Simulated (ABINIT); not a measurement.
PdRh:

```
Pd Rh
1.0
     1.37921    0.79629    4.49525
    -1.37921    0.79629    4.49525
     0.00000   -1.59258    4.49525
Pd Rh
1 1
Direct
  0.00000 0.00000 0.00000
  0.50000 0.50000 0.50000
```

The cell comes from a database or a generator and needn't be the stable form of this composition.

Base run:

- Program: ABINIT 10.8.3 (patched build)
- Functional: PBEsol
- Potentials or basis: PseudoDojo NC SR PBEsol v0.4 stringent
- Cutoff: 1088 eV
- k mesh: 16 × 16 × 16
- Occupations: cold (ABINIT), width 0.2 eV
- Spin: no spin polarisation

Its results: band gap on the k mesh none (metal or under the smearing width); pressure -12.6 GPa.

The run is repeated on the same cell with these changes: k mesh from 16 × 16 × 16 to 8 × 8 × 8; occupations from cold (ABINIT), width 0.2 eV to fermi-dirac, width 0.05 eV. What comes out?

Band gap on the k mesh none (metal or under the smearing width); pressure -12.2 GPa.

Run times: of two timed runs behind this (inputs of 2 atoms), the shorter needed 97 s of wall time and the longer 15 min, on 4 MPI ranks of Arm Neoverse V1. For example: PBEsol single point, 97 s. The hosts were shared with other jobs.
